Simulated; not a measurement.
Trial inputs on BeSe

The reference input for the program (plane-wave DFT with PAW):

```yaml
crystal:
  lattice:
    - [0.0, 2.5839687382, 2.5839687382]
    - [2.5839687382, 0.0, 2.5839687382]
    - [2.5839687382, 2.5839687382, 0.0]
  atoms:
    - { symbol: Be, position: [0.0, 0.0, 0.0] }
    - { symbol: Se, position: [0.25, 0.25, 0.25] }
basis:
  ecutwfc: 420
kpoints:
  mp_grid: { grid: [6, 6, 6] }
hamiltonian:
  xc: pbe
scf:
  occupations: { method: gaussian, width: 0.1 }
output:
  forces: true
  stress: true
  eigenvalues: true
```

Command:

```bash
dft run input.yaml --threads 1 --pin off --max-ram 1331MiB --backend cpu --events-out ev --progress --plain --runs-dir out
```

The run converges in 7 SCF iterations on 16 irreducible k-points: pressure 0.47 GPa, gap on the sampled k-points 2.66 eV.

The inputs are trials, many of them unsound on purpose. Their numbers show the effect of the settings and aren't properties of the material. Each trial's input is given as a difference from the reference's; energies are extrapolated to zero smearing where there is one, and pressure is positive in compression. Charged cells sit in a uniform background, and their pressures hang on that convention.

Trial 1 (volume scaled):

```diff
 crystal:
   lattice:
-    - [0.0, 2.5839687382, 2.5839687382]
-    - [2.5839687382, 0.0, 2.5839687382]
-    - [2.5839687382, 2.5839687382, 0.0]
+    - [0.0, 2.6834484865, 2.6834484865]
+    - [2.6834484865, 0.0, 2.6834484865]
+    - [2.6834484865, 2.6834484865, 0.0]
 kpoints:
+  band_path: { path: [[0, 0, 0], [0.5, 0, 0], [0.5, 0.5, 0.5]], npoints: 4 }
+accuracy: low
```

The run converges in 6 SCF iterations on 16 irreducible k-points: energy 43.5 meV per atom above the reference, pressure -6.53 GPa, gap on the sampled k-points 2.87 eV.

Trial 2 (origin moved):

```diff
 crystal:
   atoms:
-    - { symbol: Be, position: [0.0, 0.0, 0.0] }
-    - { symbol: Se, position: [0.25, 0.25, 0.25] }
+    - { symbol: Be, position: [0.818, 0.669, 0.749] }
+    - { symbol: Se, position: [1.068, 0.919, 0.999] }
 basis:
-  ecutwfc: 420
+  ecutwfc: 470
 scf:
+  n_extra_bands: 20
```

The run converges in 6 SCF iterations on 16 irreducible k-points: energy 0.17 meV per atom below the reference, pressure 0.47 GPa, gap on the sampled k-points 2.66 eV.

Trial 3:

```diff
 basis:
-  ecutwfc: 420
+  ecutwfc: 610
-kpoints:
-  mp_grid: { grid: [6, 6, 6] }
+kpoints: {}
 hamiltonian:
-  xc: pbe
+  xc: pbesol
 scf:
+  max_iter: 61
```

The program refuses the input:

```text
Error: YAML parse error: error: line 11 column 10: kpoints: type `mp_grid` (a Monkhorst-Pack mesh) or `list` (k-points with their weights)
```

Next try, with these keys changed back:

```diff
-kpoints: {}
+kpoints:
+  mp_grid: { grid: [6, 6, 6] }
```

The run converges in 6 SCF iterations on 16 irreducible k-points: pressure -1.69 GPa, gap on the sampled k-points 2.51 eV.

Trial 4:

```diff
 basis:
+  ecutrho_ratio: 3
```

The run converges in 7 SCF iterations on 16 irreducible k-points: energy 0.02 meV per atom below the reference, pressure 0.47 GPa, gap on the sampled k-points 2.66 eV. It warns that the density cutoff lies under the recommended one.

Trial 5:

```diff
 hamiltonian:
+  hubbard: { sites: [{ species: Se, l: p, u_eff: 5.9 }] }
 scf:
-  occupations: { method: gaussian, width: 0.1 }
+  occupations: { method: fermi_dirac, width: 0.12 }
```

The run converges in 7 SCF iterations on 16 irreducible k-points: pressure -1.69 GPa, gap on the sampled k-points 4.67 eV. Under a U the state reached may not be the lowest.

Trial 6:

```diff
+total_charge: 0.25
 scf:
-  occupations: { method: gaussian, width: 0.1 }
+  occupations: { method: fixed }
 output:
-  eigenvalues: true
+  eigenvalues: false
```

The program refuses the input:

```text
Error: inconsistent input (total_charge, scf.occupations.method): 0.25 gives a fractional electron count (17.750) which fixed/explicit occupations and the σ = 0 step fill (a smearing width below the step floor) cannot realise — use a smearing method with a finite width, such as fermi_dirac, or give a charge that leaves a whole count
```

Next try, with these keys changed back:

```diff
 scf:
-  occupations: { method: fixed }
+  occupations: { method: gaussian, width: 0.1 }
```

The run converges in 7 SCF iterations on 16 irreducible k-points: pressure 1.86 GPa (with the neutralising background of the charged cell).

Wall times with 2 atoms in the input, where recorded: PBE single point (5 runs), 1.9 to 3.6 s each; PBEsol single point, 2.9 s; PBE+U single point, 3.6 s. They ran on one thread (processor not recorded). This isn't a like-for-like benchmark. The program was a development build.
